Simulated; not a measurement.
input.yaml:

```yaml
crystal:
  lattice:
    - [4.0499676641, 0.0, 0.0]
    - [0.0, 4.0499676641, 0.0]
    - [0.0, 0.0, 7.8350327175]
  atoms:
    - { symbol: Gd, position: [0.5, 0.0, 0.6474497755], spin: 7.97 }
    - { symbol: Gd, position: [0.0, 0.5, 0.3525502245], spin: 7.97 }
    - { symbol: Ti, position: [0.0, 0.0, 0.0] }
    - { symbol: Ti, position: [0.5, 0.5, 0.0] }
    - { symbol: Si, position: [0.5, 0.0, 0.2303979463] }
    - { symbol: Si, position: [0.0, 0.5, 0.7696020537] }
basis:
  ecutwfc: 500
  ecutrho_ratio: 4
kpoints:
  mp_grid: { grid: [8, 8, 4] }
hamiltonian:
  xc: r2scan
scf:
  occupations: { method: gaussian, width: 0.05 }
output:
  forces: true
  stress: true
  eigenvalues: true
  populations: true
magnetization:
  spin_polarized: true
relax:
  f_tol: 0.01
  max_steps: 40
  cell: { stress_tol: 0.1, fix: [volume] }
```

Launched as:
```sh
dft run input.yaml --threads 4 --pin off --max-ram 8192MiB --backend cpu --events-out ev --progress --plain --runs-dir out
```

The chain of runs began from a cell as deposited in COD, expanded in volume.

Question: What will the run give?

Answer: Energy lowered by 0.2 meV/atom, pressure -1.6 GPa, gap on the mesh zero (metallic), site spin moments Gd 7.25; Ti -0.80 μB (r²SCAN, scalar-relativistic).

What the program printed, in part:

```
Gd: projections on atomic orbitals take those of the free atom [Kr 4d10] 4f7 5s2 5p6 5d1 6s2, of charge +0.00 (hamiltonian.pseudopotentials.projection_atoms); the dataset's partial waves leave at most 2.5e-4 of an orbital's norm unspanned inside its sphere
Pseudopotentials: kind: paw
Pseudopotential: Gd, paw, valence charge 18, recommended cutoff 500 eV (meta_gga), Gd.paw
Pseudopotential: Ti, paw, valence charge 12, recommended cutoff 500 eV (meta_gga), Ti.paw
Pseudopotential: Si, paw, valence charge 4, recommended cutoff 500 eV (meta_gga), Si.paw
Crystal: 6 atoms, lattice volume = 128.512 Å³
Basis set: ecut = 500 eV, 3317 PW (Γ), exchange–correlation on 120×120×240 points (64 copies of the dense FFT grid, shifted against one another)
Bands: 51, of which v1, the nominal top of the filled ones, is band 34 counted from 1 (33 counted from 0)
Symmetry: 16 space group operations
Space group: P4/nmm (ITA 129), of the structure as read, at distance tolerance 5.0e-5 Å
Magnetic group: BNS 129.411 (UNI 1071), of the structure as read, at distance tolerance 5.0e-5 Å
k-points: 45 of 256
Initial density: superposition of atomic densities (chi_scale 0.1, normalization cell)
Starting moments: Σ|m| = 15.94 μB on 2 of 6 sites
Initial wavefunctions: pseudopotential atomic-orbital guess
Functional: x = r2scan, c = r2scan; τ floored in thin density (d = 2e-4 eV/Å³)
```

SCF trace (energy estimate counted from the last row; the run made several SCF loops, for ionic steps, more bands or searches for a lower state, numbered loop.iteration):
```
iteration  ΔE (eV)  density residual (eV)  M (μB)
      1.1    0.964                 1.28e1  14.275
      1.2    0.505                 8.82e0  14.275
      1.3    0.430                3.53e-1  14.769
      1.4    0.209                1.25e-1  14.792
      1.5    0.173                3.01e-2  14.546
      1.6    0.006                1.53e-2  13.605
      1.7   -0.009                1.13e-2  13.367
      1.8    0.012                7.22e-3  13.272
      1.9  1.6e-03                3.73e-3  13.298
     1.10  9.1e-04                9.65e-4  13.276
     1.11  6.9e-04                4.50e-4  13.289
     1.12  1.1e-03                1.26e-4  13.291
     1.13  1.2e-03                1.55e-5  13.290
        …        …                      …       …
     4.16    0.000               9.91e-10  13.286
     4.17    0.000               4.25e-10  13.286
     4.18    0.000               6.18e-11  13.286
     4.19    0.000               1.33e-10  13.286
```

```
SCF converged after 19 iterations
Magnetization: 13.2860 μB (40.6430 up, 27.3570 down)
Absolute magnetization: 17.6936 μB (∫|ρ↑−ρ↓|, with the PAW one-centre terms)
Per-site moments (μB) at R_I (Å): [(7.25140, 1.24466), (7.25140, 1.24466), (-0.80198, 1.11701), (-0.80198, 1.11701), (-0.03829, 1.11701), (-0.03829, 1.11701)]
Free energy (F): -24983.649766 eV
E sigma→0 (E₀):  -24983.648167 eV
Entropy (-TS):   -0.003198 eV (-0.533 meV/atom)
Fermi energy:    11.764883 eV
--- Forces (eV/Å), atoms counted from 1 ---
  atom   1  Gd     0.00000000     0.00000000    -0.00220905
  atom   2  Gd     0.00000000     0.00000000     0.00220905
  atom   3  Ti     0.00000000     0.00000000     0.00000000
  atom   4  Ti     0.00000000     0.00000000     0.00000000
  atom   5  Si     0.00000000     0.00000000    -0.00165475
  atom   6  Si     0.00000000     0.00000000     0.00165475
--- Stress (GPa, compression-positive) ---
       -1.625960       0.000000       0.000000
        0.000000      -1.625960       0.000000
        0.000000       0.000000      -1.642244
  P = ⅓ Tr σ = -1.6314 GPa (-16.314 kbar)
--- Relaxed structure (3 steps of the walk, 3 accepted, 1 SCFs on fresh bases) ---
  F+E_penalty+E_count = -24983.64976562 eV   max|allowed force component| = 2.209e-3 eV/Å   (the final SCF, on the basis selected at the relaxed cell)
  cell:  # Å, volume = 128.5121 Å³
    - [4.04758, 0.00000, 0.0]
    - [0.00000, 4.04758, 0.0]
    - [0.0, 0.0, 7.84429]
  atoms:
    - { symbol: Gd, position: [0.50000, 0.00000, 0.64883] }
    - { symbol: Gd, position: [0.00000, 0.50000, 0.35117] }
    - { symbol: Ti, position: [0.00000, 0.00000, 0.00000] }
    - { symbol: Ti, position: [0.50000, 0.50000, 0.00000] }
    - { symbol: Si, position: [0.50000, 0.00000, 0.22936] }
    - { symbol: Si, position: [0.00000, 0.50000, 0.77064] }
--- Löwdin populations: 6 sites ---
  site symbol       q [e]    m [muB]
     0     Gd     17.7393     7.7272
     1     Gd     17.7393     7.7272
     2     Ti     11.4132    -1.0422
     3     Ti     11.4132    -1.0422
     4     Si      4.6433    -0.0461
     5     Si      4.6433    -0.0461
```

It ran for 2.3 min on 4 threads of Arm Neoverse V2, on a shared host, peak memory 1.3 GiB.

Total energies depend on the potentials used, so only differences within one code and one set of settings carry meaning.

Without a U the 4f levels of Gd lie too near the Fermi level, so their share of the states there, and what hangs on it, is overstated. No spin–orbit coupling, a notable omission for heavy elements. Site moments are of spin, integrated over atomic spheres.
